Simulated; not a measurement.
# InGaAs2 (R3m): relaxation of cell and atoms with PBEsol+D4

Aim: the relaxation of cell and atoms of InGaAs2 with PBEsol+D4.

Program: an electronic-structure code. These are calculated values, not measurements. Logs are shortened: lines on timing, memory, paths and dates and some standing lists are left out, and cuts for length are marked.

## Step 1: Starting point

It takes space group R3m (No. 160, trigonal). Conventional cell: a = 4.229 Å, b = 4.229 Å, c = 20.702 Å, α = 90.00°, β = 90.00°, γ = 120.00°. In (site symmetry 3m) is surrounded by 4 As at 2.62 to 2.68 Å. Around As (site symmetry 3m) lie 3 Ga at 2.56 Å and 1 In at 2.68 Å. As (site symmetry 3m) is surrounded by 1 Ga at 2.48 Å and 3 In at 2.62 Å. Ga (site symmetry 3m) is surrounded by 4 As at 2.48 to 2.56 Å.

The cell comes from a database or a generator and needn't be the stable form of this composition.

## Step 2: Relaxation of cell and atoms, PBEsol+D4

Contents of input.yaml:

```yaml
crystal:
  lattice:
    - [2.1144150349, 1.2207580896, 6.9005105933]
    - [-2.1144150349, 1.2207580896, 6.9005105933]
    - [0.0, -2.4415161791, 6.9005105933]
  atoms:
    - { symbol: In, position: [0.624858, 0.624858, 0.624858] }
    - { symbol: As, position: [0.495604, 0.495604, 0.495604] }
    - { symbol: As, position: [0.00475, 0.00475, 0.00475] }
    - { symbol: Ga, position: [0.124789, 0.124789, 0.124789] }
hamiltonian:
  xc: pbesol
  pseudopotentials: { kind: paw }
  dispersion: d4
kpoints:
  mp_grid: { grid: [7, 7, 7] }
scf:
  occupations: { method: fermi_dirac, width: 0.05 }
output:
  forces: true
  stress: true
  eigenvalues: true
relax:
  f_tol: 0.01
  max_steps: 40
  cell: { stress_tol: 0.05 }
```

Potentials or basis: built-in PAW.

Started as:

```bash
$ dft run input.yaml --threads 2 --pin off --max-ram 5632MiB --backend cpu --events-out ev --progress --plain --runs-dir out
```

The program printed:

```text
Warning: RAYON_NUM_THREADS=2 ignored (pool sized by the plan → 2); use --threads N
basis.fft_grid_basis auto: the FFT boxes are laid along the combinations [[1, 0, -1], [0, 1, -1], [0, 0, 1]] of the cell's own vectors, 4.229, 4.229 and 7.320 Å long. The dense box has 30×30×50 points. Along the cell's own vectors, as sized, it would have 50×50×50, 2.78 times as many. Of the 6 symmetry operations that the crystal satisfies within crystal.symmetry.tolerance (time reversal apart; of a slab, those that keep its plane) the dense box along the cell's own vectors carries 6, and the one as laid loses 4 of those. basis.fft_grid_basis: typed keeps the cell's own vectors: state it where this run's energies or levels are differenced outside the engine with another run's, or held beside a run that keeps those vectors.
Engine: dft, aarch64-unknown-linux-gnu
Pseudopotentials: kind: paw
Pseudopotential: In, paw, valence charge 13, recommended cutoff 420 eV (normal), In.paw
Pseudopotential: As, paw, valence charge 15, recommended cutoff 420 eV (normal), As.paw
Pseudopotential: Ga, paw, valence charge 13, recommended cutoff 420 eV (normal), Ga.paw
Functional definition: PBEsol
  exchange = pbesol_x
  correlation = pbesol_c
Crystal: 4 atoms, lattice volume = 106.869 Å³
Basis set: ecut = 420 eV, 2093 PW (Γ), FFT grids on a1−a3, a2−a3, a3, exchange–correlation on 60×60×100 points (8 copies of the dense FFT grid, shifted against one another)
Bands: 34, of which v1, the nominal top of the filled ones, is band 28 counted from 1 (27 counted from 0)
Symmetry: 6 space group operations
Space group: R3m (ITA 160), of the structure as read, at distance tolerance 4.7e-5 Å
k-points: 44 of 343 (time reversal used)
Non-local potential: In, projectors of the file, l = 0: 2, l = 1: 2, l = 2: 2, l = 3: 2
Non-local potential: As, projectors of the file, l = 0: 2, l = 1: 2, l = 2: 3, l = 3: 1
Non-local potential: Ga, projectors of the file, l = 0: 2, l = 1: 2, l = 2: 3, l = 3: 1
PAW form: soft (Blöchl's): semilocal exchange-correlation on the pseudo side does not see the compensation charge
PAW frozen core: In, regenerated for the run's functional, and the local potential with it (the file was generated under x = pbe(κ = 0.804, μ = 0.2195149727645171), c = pbe(β = 0.06672455060314922))
PAW frozen core: As, regenerated for the run's functional, and the local potential with it (the file was generated under x = pbe(κ = 0.804, μ = 0.2195149727645171), c = pbe(β = 0.06672455060314922))
PAW frozen core: Ga, regenerated for the run's functional, and the local potential with it (the file was generated under x = pbe(κ = 0.804, μ = 0.2195149727645171), c = pbe(β = 0.06672455060314922))
PAW one-centre angular grid: In, 590 points (default); XC on 64 Gauss nodes
PAW one-centre angular grid: As, 590 points (default); XC on 64 Gauss nodes
PAW one-centre angular grid: Ga, 590 points (default); XC on 64 Gauss nodes
Initial density: superposition of atomic densities (neutral atoms: chi_scale 0, normalization atom), corrected by the library's trained network
Initial wavefunctions: pseudopotential atomic-orbital guess
Functional: x = pbesol(κ = 0.804, μ = 0.12345679012345678), c = pbesol(β = 0.046)
SCF iter   1: F=—  HF=-18896.357753 eV  |F-HF|=—  |Δ(HF+E_count)|=         —  Δρ=3.83e-3  dr2=3.06e-2  ethr=1.77e-3  ⟨swp⟩=6.1  Hψ=5930  notcnv=0
preconditioner: auto → Resta (q_TF=auto, 2.450 Å⁻¹)  ε∞=3.4  [insulator: Δε(μ)=0.260 eV  Ē_g=13.971 eV  σ=0.050 eV  W_gap=0.71  n_scr=28 (ndim 8)  ℏωp=21.6 eV  f_vac=0.112  D(μ)=0.10/eV (n_scr^D=0)  ε∞_Penn≈3.4]
SCF iter   2: F=—  HF=-18896.347046 eV  |F-HF|=—  |Δ(HF+E_count)|=   1.07e-2  Δρ=1.91e-3  dr2=6.57e-3  ethr=5.46e-5  ⟨swp⟩=2.5  Hψ=2667  notcnv=0  defer=59
SCF iter   3: F=—  HF=-18896.345746 eV  |F-HF|=—  |Δ(HF+E_count)|=   1.30e-3  Δρ=5.97e-4  dr2=6.18e-4  ethr=1.17e-5  ⟨swp⟩=2.0  Hψ=2007  notcnv=0  defer=59
SCF iter   4: F=—  HF=-18896.345747 eV  |F-HF|=—  |Δ(HF+E_count)|=   4.34e-7  Δρ=2.79e-4  dr2=1.30e-4  ethr=1.10e-6  ⟨swp⟩=2.0  Hψ=2667  notcnv=0  defer=59
SCF iter   5: F=—  HF=-18896.345804 eV  |F-HF|=—  |Δ(HF+E_count)|=   5.71e-5  Δρ=1.37e-4  dr2=2.38e-5  ethr=2.32e-7  ⟨swp⟩=2.0  Hψ=2227  notcnv=0  defer=59
SCF iter   6: F=—  HF=-18896.345816 eV  |F-HF|=—  |Δ(HF+E_count)|=   1.23e-5  Δρ=4.09e-5  dr2=2.12e-6  ethr=4.24e-8  ⟨swp⟩=2.0  Hψ=2227  notcnv=0  defer=59
SCF iter   7: F=—  HF=-18896.345819 eV  |F-HF|=—  |Δ(HF+E_count)|=   3.29e-6  Δρ=1.47e-5  dr2=1.90e-7  ethr=3.78e-9  ⟨swp⟩=2.0  Hψ=2670  notcnv=0  defer=59
SCF iter   8: F=-18896.345819 eV  HF=-18896.345819 eV  |F-HF|=3.13e-8  |Δ(HF+E_count)|=   1.35e-7  Δρ=4.48e-6  dr2=1.95e-8  ethr=1.79e-10  ⟨swp⟩=8.5  Hψ=6706  notcnv=0
SCF 1 converged in 8 iterations: F = -18896.345819 eV  dr2 = 1.95e-8
relax step   1: F+E_penalty+E_count = -18896.34581937 eV  Δ(F+E_penalty+E_count) = +0.000e0 eV  max|allowed force component| = 3.514e-2 eV/Å  Δτ_max = 0.0000 Å  P = -3.834 GPa  Ω = 106.869 Å³  (8 SCF iters, dr2 threshold 1.00e-7 eV, accepted)
Crystal: 4 atoms, lattice volume = 97.992 Å³
Basis set: ecut = 420 eV, 1901 PW (Γ), FFT grids on a1−a3, a2−a3, a3, exchange–correlation on 60×60×100 points (8 copies of the dense FFT grid, shifted against one another)
Initial density: handed on by an earlier stage of this run
Initial wavefunctions: those handed on with the density
iter 1 solved again at ethr=2.24e-5 eV; its pass at ethr=3.10e-3 eV (dr2=1.26e-2 eV) is discarded
[... 45 lines left out ...]
Crystal: 4 atoms, lattice volume = 99.570 Å³
iter 1 solved again at ethr=5.64e-9 eV; its pass at ethr=3.10e-3 eV (dr2=3.16e-6 eV) is discarded
SCF iter   1: F=—  HF=-18896.439810 eV  |F-HF|=—  |Δ(HF+E_count)|=         —  Δρ=5.15e-5  dr2=2.86e-6  ethr=5.64e-9  ⟨swp⟩=2.0  Hψ=6927  notcnv=0
preconditioner: auto → Resta (q_TF=auto, 2.479 Å⁻¹)  ε∞=3.4  [insulator: Δε(μ)=0.344 eV  Ē_g=14.267 eV  σ=0.050 eV  W_gap=0.72  n_scr=28 (ndim 8)  ℏωp=22.3 eV  f_vac=0.077  D(μ)=0.10/eV (n_scr^D=0)  ε∞_Penn≈3.4]
SCF iter   2: F=—  HF=-18896.439807 eV  |F-HF|=—  |Δ(HF+E_count)|=   3.25e-6  Δρ=2.71e-5  dr2=7.77e-7  ethr=5.10e-9  ⟨swp⟩=2.0  Hψ=1617  notcnv=0
SCF iter   3: F=—  HF=-18896.439807 eV  |F-HF|=—  |Δ(HF+E_count)|=   1.60e-7  Δρ=5.41e-6  dr2=4.73e-8  ethr=1.39e-9  ⟨swp⟩=2.2  Hψ=1877  notcnv=0
SCF iter   4: F=—  HF=-18896.439807 eV  |F-HF|=—  |Δ(HF+E_count)|=  7.64e-11  Δρ=2.51e-6  dr2=7.69e-9  ethr=1.17e-11  ⟨swp⟩=5.0  Hψ=5523  notcnv=0
SCF iter   5: F=-18896.439807 eV  HF=-18896.439807 eV  |F-HF|=3.97e-10  |Δ(HF+E_count)|=   1.68e-9  Δρ=1.13e-6  dr2=1.22e-9  ethr=1.17e-11  ⟨swp⟩=4.0  Hψ=5158  notcnv=0
SCF 6 converged in 5 iterations: F = -18896.439807 eV  dr2 = 1.22e-9
relax step   6: F+E_penalty+E_count = -18896.43980664 eV  Δ(F+E_penalty+E_count) = -2.721e-5 eV  max|allowed force component| = 9.168e-4 eV/Å  Δτ_max = 0.0005 Å  P = -0.003 GPa  Ω = 99.570 Å³  energy of the carried Pulay correction = +1.308e-5 eV  (5 SCF iters, dr2 threshold 6.57e-9 eV, accepted)
iter 1 solved again at ethr=2.15e-7 eV; its pass at ethr=3.10e-3 eV (dr2=1.20e-4 eV) is discarded
SCF iter   1: F=—  HF=-18896.439795 eV  |F-HF|=—  |Δ(HF+E_count)|=         —  Δρ=2.02e-6  dr2=2.52e-9  ethr=2.15e-7  ⟨swp⟩=2.4  Hψ=9194  notcnv=0
eigensolver tolerance schedule: the retry pair's looser diagonalisation over-reported the residual by 47829.94 of it (diagonalisation noise at an unbounded share of the residual, at the tolerance the schedule requests for it); recorded, not acted on — ethr = c·dr2/N_el stays at c = 1.0e-1
preconditioner: auto → Resta (q_TF=auto, 2.479 Å⁻¹)  ε∞=3.4  [insulator: Δε(μ)=0.343 eV  Ē_g=14.267 eV  σ=0.050 eV  W_gap=0.72  n_scr=28 (ndim 8)  ℏωp=22.3 eV  f_vac=0.077  D(μ)=0.10/eV (n_scr^D=0)  ε∞_Penn≈3.4]
SCF iter   2: F=—  HF=-18896.439795 eV  |F-HF|=—  |Δ(HF+E_count)|=   5.16e-8  Δρ=9.11e-7  dr2=7.92e-10  ethr=4.50e-12  ⟨swp⟩=3.0  Hψ=3791  notcnv=0
SCF iter   3: F=—  HF=-18896.439795 eV  |F-HF|=—  |Δ(HF+E_count)|=  7.28e-12  Δρ=5.69e-7  dr2=3.41e-10  ethr=1.41e-12  ⟨swp⟩=2.0  Hψ=2185  notcnv=0
SCF iter   4: F=—  HF=-18896.439795 eV  |F-HF|=—  |Δ(HF+E_count)|=  3.27e-10  Δρ=1.79e-7  dr2=4.66e-11  ethr=1.00e-12  ⟨swp⟩=2.0  Hψ=1762  notcnv=0
SCF iter   5: F=-18896.439795 eV  HF=-18896.439795 eV  |F-HF|=0.00e0  |Δ(HF+E_count)|=  3.64e-11  Δρ=1.18e-7  dr2=9.04e-12  ethr=1.00e-12  ⟨swp⟩=4.1  Hψ=5180  notcnv=0
SCF 7 converged in 5 iterations: F = -18896.439795 eV  dr2 = 9.04e-12
relax step   7: F+E_penalty+E_count = -18896.43979512 eV  Δ(F+E_penalty+E_count) = +1.152e-5 eV  max|allowed force component| = 9.141e-4 eV/Å  Δτ_max = 0.0000 Å  P = -0.003 GPa  Ω = 99.570 Å³  stress off target by 4.02e-3 GPa  SCF on the basis re-selected at this cell (its energy is not comparable with the rows above)  (5 SCF iters)
basis re-selected at this cell: Δ(F+E_penalty+E_count) = +1.152e-5 eV, ΔP = -0.000 GPa vs the last step (what re-selecting the basis moved, of the pressure what is left beyond the Pulay correction that the steps carried, after the strain that the cell walked since its last selection, with what the two solves' SCF thresholds leave and, on support functions, any second-order correction that the steps lacked; it is no measure of the basis error at this ecutwfc). This SCF's stress stands 4.02e-3 GPa from its target on what of the cell is left free (relax.cell.stress_tol is 5.00e-2 GPa) and its largest allowed force component is 9.14e-4 eV/Å (relax.f_tol is 1.00e-2 eV/Å): within both
SCF converged after 5 iterations
Free energy (F): -18896.439795 eV
Harris-Foulkes:  -18896.439795 eV  (|F-HF|=0.00e0)
Internal energy: -18896.438935 eV  (E = F + TS)
E sigma→0 (E₀):  -18896.439365 eV
Entropy (-TS):   -0.000860 eV (-0.215 meV/atom)
Fermi energy:    8.138293 eV
--- Per-component energies (eV) ---
  E_band       = -626.936854
  E_kinetic    = 567.156856
  E_local      = -7212.042764  (includes V_loc(G=0)·N_el)
  E_nonlocal   = -541.968580
  E_hartree    = 3565.174565
  E_xc         = -439.498567
  E_vxc        = -316.742300  (∫ρ·V_xc dr)
  E_paw        = -9620.616494  (= ΣΔE_a)
  E_vpaw       = -253.689186  (= ΣTr[D̂ρ^β])
  E_aug_tail   = -0.000078  (compensation charges beyond the density's cutoff)
  E_ewald      = -5216.789616
  E_disp       = -0.885994  (pairwise vdW)
  E_core_change = 3.031738  (= ΣΔE_core)
  E_smearing   = -0.000860  (= −TS)
  E_closure    = 0.000000  (closes the sum)
  Σ components = -18896.439795   (vs F -18896.439795, Δ=0.00e0)
--- Forces (eV/Å), atoms counted from 1 ---
  atom   1  In    -0.00000000    -0.00000000    -0.00034214
  atom   2  As     0.00000000    -0.00000000    -0.00027052
  atom   3  As     0.00000000    -0.00000000    -0.00030153
  atom   4  Ga     0.00000000     0.00000000     0.00091408
  max |Σ_I F_I| component: 1.09e-7 eV/Å
--- Stress (GPa, compression-positive) ---
       -0.004017       0.000000      -0.000000
        0.000000      -0.004017       0.000000
       -0.000000       0.000000       0.000072
  P = ⅓ Tr σ = -0.0027 GPa (-0.027 kbar)
--- Band table (eV; the first three rows and the last of 44) ---
  k-point 0: bands = ["-27.2726", "-27.2726", "-27.2697", "-27.2629", "-27.2629", "-26.9656", "-26.9581", "-26.9581", "-26.9455", "-26.9455", "-6.9270", "-6.8647", "-6.8647", "-6.8088", "-6.8088", "-6.3929", "-6.3158", "-6.3158", "-6.1864", "-6.1864", "-4.3762", "-2.7045", "1.6835", "6.8257", "6.8257", "7.7110", "7.9890", "8.0912", "8.0912", "9.1311", "11.6975", "11.6975", "11.7665", "12.7352"]
  k-point 1: bands = ["-27.2726", "-27.2725", "-27.2696", "-27.2629", "-27.2629", "-26.9655", "-26.9581", "-26.9581", "-26.9455", "-26.9453", "-6.9263", "-6.8715", "-6.8603", "-6.8108", "-6.8084", "-6.4006", "-6.3237", "-6.3047", "-6.1930", "-6.1852", "-4.1663", "-2.5744", "1.7965", "5.3867", "6.1963", "6.5746", "7.5670", "7.6439", "9.4456", "10.2145", "11.3784", "12.2015", "12.3506", "12.6188"]
  k-point 2: bands = ["-27.2727", "-27.2721", "-27.2694", "-27.2630", "-27.2628", "-26.9654", "-26.9583", "-26.9580", "-26.9455", "-26.9450", "-6.9280", "-6.8831", "-6.8511", "-6.8150", "-6.8068", "-6.4416", "-6.3134", "-6.2831", "-6.2056", "-6.1787", "-3.5910", "-2.2824", "1.8991", "3.9537", "4.5024", "6.1258", "6.6100", "6.9052", "9.9363", "10.7265", "11.3064", "13.2188", "13.4464", "13.5391"]
  k-point 43: bands = ["-27.2726", "-27.2725", "-27.2696", "-27.2629", "-27.2629", "-26.9655", "-26.9581", "-26.9581", "-26.9455", "-26.9453", "-6.9248", "-6.8712", "-6.8599", "-6.8107", "-6.8082", "-6.4117", "-6.3193", "-6.3054", "-6.1931", "-6.1852", "-3.6833", "-3.3591", "3.5504", "4.0999", "5.8614", "6.6263", "6.7585", "7.5371", "9.8149", "10.8804", "11.2496", "12.5597", "12.5840", "12.9603"]
--- Relaxed structure (5 steps of the walk, 5 accepted, 2 SCFs on fresh bases) ---
  F+E_penalty+E_count = -18896.43979512 eV   max|allowed force component| = 9.141e-4 eV/Å   (the final SCF, on the basis selected at the relaxed cell)
  cell:  # Å, volume = 99.5702 Å³
    - [2.0619735475598953, 1.1904809827619212, 6.760405297224774]
    - [-2.0619735475598953, 1.1904809827619212, 6.760405297224774]
    - [3.515675891111143e-33, -2.3809619654748575, 6.7604052972334]
  atoms:
    - { symbol: In, position: [0.6241784952404722, 0.6241784952404722, 0.6241784952404723] }
    - { symbol: As, position: [0.49527080871331897, 0.49527080871331897, 0.495270808713319] }
    - { symbol: As, position: [0.005375398512925304, 0.005375398512925304, 0.005375398512925304] }
    - { symbol: Ga, position: [0.12517629753328371, 0.12517629753328371, 0.12517629753328371] }
```

It took 54 s on 2 threads of Arm Neoverse V2, shared host; peak memory 0.47 GiB.

Results:

| Quantity | Value |
| --- | --- |
| Free energy | -18896.4398 eV |
| Relaxed volume | 24.89 Å³/atom |
| Relaxed cell | a = 7.167 Å, b = 7.167 Å, c = 7.167 Å, α = 33.44°, β = 33.44°, γ = 33.44° |
| Space group after relaxing (to 0.05 Å) | R3m (No. 160) |
| Energy gained by relaxing | 23.5 meV/atom |
| Ionic steps | 7 |
| Pressure after relaxing | 0.0 GPa |
| Band gap on the k mesh | none (metal or under the smearing width) |

Step by step:
| step | energy change (eV) | largest force (eV/Å) | volume (Å³) |
| --- | --- | --- | --- |
| 1 | 0.0000 | 0.0351 | 106.87 |
| 2 | -0.0824 | 0.3402 | 97.99 |
| 3 | -0.0943 | 0.1055 | 99.68 |
| 4 | -0.0953 | 0.0057 | 99.64 |
| 5 | -0.0940 | 0.0058 | 99.64 |
| 6 | -0.0940 | 0.0009 | 99.57 |
| 7 | -0.0940 | 0.0009 | 99.57 |

Final structure:
```
In As Ga
1.0
     2.06197    1.19048    6.76041
    -2.06197    1.19048    6.76041
     0.00000   -2.38096    6.76041
In As Ga
1 2 1
Direct
  0.62418 0.62418 0.62418
  0.49527 0.49527 0.49527
  0.00538 0.00538 0.00538
  0.12518 0.12518 0.12518
```

Levels at points of the mesh, in eV from the Fermi level:
| k point | band 24 | band 25 | band 26 | band 27 | band 28 | band 29 | band 30 | band 31 | band 32 | band 33 |
| --- | --- | --- | --- | --- | --- | --- | --- | --- | --- | --- |
| (0.00, 0.00, 0.00) | -1.31 | -1.31 | -0.43 | -0.15 | -0.05 | -0.05 | 0.99 | 3.56 | 3.56 | 3.63 |

Caveat: the plane-wave basis is chosen anew once the cell has moved, so the energies of steps on either side of that aren't comparable; pairwise dispersion overbinds metals, which lowers pressure and volume; the PAW data sets come from PBE, with cores solved anew for the run's functional, which leaves a small shift of forces and pressure.
